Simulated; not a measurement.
⁵⁷Fe Mössbauer parameters in TiFeSi

Cell: a Materials Project structure (computed, not necessarily an observed phase).

Space group Ima2 (No. 46); a = 6.9408, b = 10.7469, c = 6.2593 Å.

```
site  Wyckoff  site symmetry       x       y       z
 Ti1       4b            m..  0.2500  0.5034  0.4161
 Ti2       4b            m..  0.2500  0.7736  0.2649
 Ti4       4b            m..  0.2500  0.3042  0.7994
 Fe7       4a            ..2  0.5000  0.0000  0.2513
 Fe9       8c              1  0.0337  0.1233  0.6211
Si13       4b            m..  0.2500  0.9698  0.5071
Si14       8c              1  0.4916  0.3325  0.4951
```

One atom of each set is listed; the run and its k-mesh use a cell of 18 atoms with edges of 7.12, 7.12, 7.12 Å.

The numbers come from a DFT calculation (PBE, plane waves and PAW, scalar-relativistic, collinear spin, 420 eV cutoff, Γ-centred 7×7×7 k-points, Fermi–Dirac smearing 0.05 eV). Start moments as typed (μB): 2 on each Ti, 4 on each Fe, none on the rest.

Isomer shifts (against α-Fe) follow from the electron density at the nucleus, δ = α(ρ − ρ₀), with α = -0.366 mm s⁻¹ a₀³ and ρ₀ = 14904.00 a₀⁻³ from a line fitted to 10 measured compounds at this level of theory (rms miss 0.11 mm/s). ΔE_Q = ½eQV_zz(1 + η²/3)^½ with Q = 0.160 b for the 14.4 keV state. B_c is the Fermi-contact field along the atom's own moment; orbital and dipolar fields are not included.

Question: Give the isomer shift and quadrupole splitting and contact field of each Fe site.

Answer: 

```json
{"site": "Fe7", "atoms": "2", "first shell": "4 Si at 2.38–2.41 Å, 2 Fe at 2.68 Å, 6 Ti at 2.72–2.99 Å", "ρ − ρ₀ (a₀⁻³)": "-0.22", "δ (mm/s)": "0.08", "ΔE_Q (mm/s)": "0.46", "η": "0.04", "|m| (μB)": "0.95", "B_c (T)": "-1.2"}
{"site": "Fe9", "atoms": "4", "first shell": "4 Si at 2.32–2.39 Å; also 6 Ti at 2.63–3.17 Å, 3 Fe at 2.68–3.00 Å", "ρ − ρ₀ (a₀⁻³)": "-0.12", "δ (mm/s)": "0.04", "ΔE_Q (mm/s)": "0.28", "η": "0.94", "|m| (μB)": "0.22", "B_c (T)": "-0.5"}
```



With no gap above 0.1 eV, as in a metal, the gradients converge slowly in k; expect changes of a tenth or more on a denser mesh. With these PAW files V_zz is typically within 2 to 3 % of all-electron values, but misses above 10 % occur on Fe. The run lost most of its start moments on Ti and Fe; a state with other moments may lie lower. The magnetic order is the one that the run reached from its start moments, not necessarily the measured one. Semilocal functionals underestimate the core's spin polarisation, so contact fields of ionic iron come out too small in magnitude. On Fe7 and Fe9 B_c is a small difference of large parts, and can be wrong severalfold and even in sign.

Cost: the run behind this (18 atoms in its input) took 7 min on 4 threads of Arm Neoverse V1, with a peak memory of 3 GiB. Command: `dft run input.yaml --threads 4 --pin off --max-ram 8192MiB --backend cpu --events-out ev --progress --plain --runs-dir out`. The host was shared, and the program was a development build.
